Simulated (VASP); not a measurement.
Set up this calculation in VASP 6.6.1, as an ASE script.

```
Task                   : density of states
Functional             : vdW-DF
Potentials or basis    : VASP PAW PBE potentials, release 64 (Se, Be)
Cutoff                 : 520 eV
k mesh                 : 7 × 7 × 7
Occupations            : tetrahedron
Spin                   : spin-orbit coupling, no magnetisation
Further INCAR settings : ALGO = Normal; EDIFF = 1.00e-06; IMIX = 1; AMIX = 0.100000
```

Crystal: BeSe.

```
CELL_PARAMETERS angstrom
0.00000 2.73075 2.73075
2.73075 0.00000 2.73075
2.73075 2.73075 0.00000
ATOMIC_POSITIONS crystal
Se 0.75000 0.75000 0.75000
Be 0.00000 0.00000 0.00000
```

The cell isn't the ideal one: volume scaled by 1.25.

The input as run:

run.py

```python
from ase import Atoms
from ase.calculators.vasp import Vasp
from ase.dft.dos import DOS

atoms = Atoms(
    ['Se', 'Be'],
    cell=[[0.0, 2.7307459696, 2.7307459696], [2.7307459696, 0.0, 2.7307459696], [2.7307459696, 2.7307459696, 0.0]],
    scaled_positions=[[0.75, 0.75, 0.75], [0.0, 0.0, 0.0]],
    pbc=True,
)
calc = Vasp(
    directory='calc',
    xc='vdw-df',
    pp='PBE',
    setups='recommended',
    prec='Accurate',
    encut=520,
    ediff=1e-06,
    ismear=-5,
    sigma=0.05,
    lreal=False,
    lasph=True,
    nelm=80,
    algo='Normal',
    isif=2,
    lwave=False,
    lcharg=False,
    lorbit=11,
    lsorbit=True,
    gga_compat=False,
    imix=1,
    amix=0.1,
    kpts=[7, 7, 7],
    gamma=True,
)
atoms.calc = calc

print('energy (eV):', atoms.get_potential_energy())
print('free energy (eV):', atoms.get_potential_energy(force_consistent=True))
print('forces (eV/A):')
print(atoms.get_forces())
print('stress (eV/A^3, Voigt):', atoms.get_stress())
print('Fermi level (eV):', calc.get_fermi_level())
dos = DOS(calc, width=0.05, window=(-10, 10), npts=201)
print('E - E_F (eV), DOS (1/eV)')
for e, g in zip(dos.get_energies(), dos.get_dos()):
    print(f'{e:8.3f} {g:10.4f}')
```

Potentials or basis: VASP PAW PBE potentials, release 64 (Se, Be).

The run is started by

```sh
$ python run.py
```

Results of the run:

```json
{
 "Pressure": "-6.8 GPa",
 "Valence electrons inside the program's atomic spheres": "Se 3.90; Be 0.80"
}
```

Caveat: the PAW data sets were made with another functional, which shifts forces and pressure a little.

Run time: 12 min on 1 thread of AMD EPYC 9R45 (Zen 5) (shared host), peak memory 0.57 GiB.
